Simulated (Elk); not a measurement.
# Bands of BiSb

```
CELL_PARAMETERS angstrom
2.22630 1.28535 3.97515
-2.22630 1.28535 3.97515
0.00000 -2.57070 3.97515
ATOMIC_POSITIONS crystal
Sb 0.76803 0.76803 0.76803
Bi 0.23197 0.23197 0.23197
```

Atoms are numbered in the order listed.

Conventional cell: a = 4.453 Å, b = 4.453 Å, c = 11.925 Å, α = 90.00°, β = 90.00°, γ = 120.00°. Sb (atom 1) is surrounded by 3 Bi at 3.01 Å. Bi (atom 2) is surrounded by 3 Sb at 3.01 Å.

Structure from Materials Project entry mp-1227290 (possibly hypothetical), not relaxed further.

Spin–orbit coupling is left out, though it moves levels of the heavy atoms by tenths of an eV or more.

Computed with DFT, PBE, all-electron APW+lo, Dirac cores, scalar-relativistic bands in Elk 11.2.3 with local patches.

The runs use a Γ-centred 9×9×9 k mesh, Fermi–Dirac smearing of 0.0816 eV, R·Kmax = 8 on the mean sphere radius, lmax = 10, no spin polarisation; no run of a second program bears this one out, and levels, gaps and moments can depend on Elk's basis and start.

Points in fractions of the reciprocal vectors of this cell: Γ (0, 0, 0), T (-0.5, -0.5, -0.5), H2 (-0.5, -0.236, -0.764), H0 (-0.236, 0.236, -0.5), L (0, 0, -0.5), S0 (0, 0.368, -0.368), S2 (-0.368, 0, -0.632), F (-0.5, 0, -0.5). The path joins them by straight lines in the order Γ–T–H2–H0–L–Γ–S0–S2–F; legs that retrace an earlier one aren't tabulated. Energies are in eV from the top of the valence band.

Problem. Is there a gap, and where are the band edges?

Solution. 0.05 eV, indirect from the line T (-0.5, -0.5, -0.5)–H2 (-0.5, -0.236, -0.764) to L (0, 0, -0.5) (so small a gap may close at points that the mesh and path miss).

Problem. List the levels between -5 and 5 eV at the symmetry points.

Solution. 
Γ: -1.66, -1.27 (×2), 2.21, 2.83 (×2)
T: -0.79 (×2), -0.67, 0.72 (×2), 1.18
H2: -4.19, -4.03, -0.60, 0.94, 4.80, 4.85
H0: -4.19, -4.03, -0.60, 0.94, 4.80, 4.85
L: -1.59, -1.48, -0.34, 0.05, 0.51, 1.08
S0: -4.45, -2.58, -2.48, 2.80, 3.08, 4.73
S2: -4.45, -2.58, -2.48, 2.80, 3.08, 4.73
F: -4.67, -3.10, -2.95, 2.11, 4.81

Problem. What is the character of the state at the top of the valence band on the path?

Solution. Sb p 41 %, Bi s 8 %, Bi d 3 % inside the spheres, with 48 % between them (or in higher l).

Problem. What is the character of the state at the bottom of the conduction band on the path?

Solution. Bi p 38 %, Sb s 12 %, Sb d 2 % inside the spheres, with 46 % between them (or in higher l).

Kohn–Sham gaps of semilocal functionals usually fall short of measured ones.

The Elk run behind this (2 atoms in its input) took 3.1 min (wall time) on one thread (processor not recorded).
